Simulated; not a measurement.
**Pd: the effect of functional**

The system is Pd.

```
CELL_PARAMETERS angstrom
2.76256 0.00000 0.00000
-1.38128 2.39245 0.00000
0.00000 0.00000 9.11839
ATOMIC_POSITIONS crystal
Pd 0.66667 0.33333 0.75000
Pd 0.00000 0.00000 0.50000
Pd 0.33333 0.66667 0.25000
Pd 0.00000 0.00000 0.00000
```

This isn't the form of Pd at room conditions, which is fcc.

Alike in all runs:

* Program: an electronic-structure code
* Task: band structure
* Potentials or basis: all-electron LAPW, scalar-relativistic
* Cutoff: 245 eV (chosen from the basis error)
* Basis error allowed: 0.002 eV/atom
* k mesh: 11 × 11 × 3
* Occupations: fermi-dirac, width 0.05 eV
* Spin: no spin polarisation

```csv
functional,pressure (GPa)
PBEsol,?
LDA,-11.6
r2SCAN,-1.1
```

Problem. What does the run with functional PBEsol give?

Solution. Pressure -6.0 GPa.

Cost: 3 timed runs behind this (inputs of 4 atoms) took 37 to 40 s of wall time each, on 2 threads of AMD EPYC 7R43 (Zen 3). The hosts were shared with other jobs. The program was a development build.
